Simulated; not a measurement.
This TeAs2 structure is the end of a relaxation. It was relaxed at this level from a Materials Project cell.

Computed with an electronic-structure code, DFT PBE, scalar-relativistic, plane waves, PAW. Cutoff 420 eV, Γ-centred mesh, Gaussian smearing, no spin polarisation.

```xyz
6
Lattice="-3.5622 3.5622 2.9104 3.5622 -3.5622 2.9104 3.5622 3.5622 -2.9104" Properties=species:S:1:pos:R:3 pbc="T T T"
Te    0.0000    3.5622    1.4552
Te    0.0000    0.0000    0.0000
As    1.7811    0.0000    2.1828
As    1.7811    3.5622   -0.7276
As    3.5622    1.7811    0.7276
As    0.0000    1.7811    3.6380
```

Energies over the elements count from the elements' standard structures at the same level, with no fitted energy shifts.

(1) What space group does it have?

(2) What is its formation energy per atom?

(3) Is it a metal?

## Answers

(1) I4_1/amd (No. 141). Conventional cell: a = 7.124 Å, c = 5.821 Å. Around Te lie 4 As at 2.82 Å; As has 2 Te at 2.82 Å and 4 As at 2.91 Å.

(2) +0.21 eV/atom. A positive value: parting into the elements would lower its energy.

(3) Yes, bands cross the Fermi level on the 8×8×8 mesh.

The last run used an 8×8×8 mesh for its 6-atom cell and Gaussian smearing of 0.10 eV. These runs have no spin–orbit coupling, which can matter for Te. The reference forms of As and Te are held partly by dispersion forces, which this level lacks. Symmetry constrained the relaxation, so the result can be a saddle point. Another cell of TeAs2 relaxed alike, in Pmna, lies 60 meV/atom lower, so this cell isn't the stable form at this level.

Wall times with 6 atoms in the input, where recorded: PBE single point, 5.3 s; PBE cell relaxation (2 runs), 1.8 to 7.4 min each. They ran on one thread of AMD EPYC 7R43 (Zen 3). Launch command: `dft run input.yaml --threads 1 --pin off --max-ram 2560MiB --backend cpu --events-out ev --progress --plain --runs-dir out`. This isn't a like-for-like benchmark. The hosts were shared, so the times are rough. The program was a development build.
